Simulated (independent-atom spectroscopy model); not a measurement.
# Electron backscattering and penetration of RbCu₄Se₃

Material: RbCu₄Se₃, density 5.942 g/cm³ (from a DFT-relaxed cell). Simulated by single-scattering Monte Carlo in a thick homogeneous target (6000 tracks per energy, so values carry statistical noise): Dirac partial-wave elastic cross sections of free atoms and continuous slowing down by the Joy-Luo formula, without straggling or secondary electrons. Tracks are followed down to 3 % of the beam energy or 100 eV, whichever is larger.

Beam tilt 45° from the normal.

```
beam (keV)  backscatter coefficient  mean exit energy / beam energy  depth holding 99 % of tracks (nm)  median deposition depth (nm)  radius holding 90 % of exits (nm)
         2                     0.41                            0.71                                 42                            11                                 24
        10                     0.43                            0.75                                460                           130                                280
        20                     0.44                            0.75                               1500                           420                                900
```

Run: 0.69 s of CPU time on 1 thread of Intel(R) Xeon(R) Processor @ 2.60GHz (shared host), peak memory 0.87 GiB.
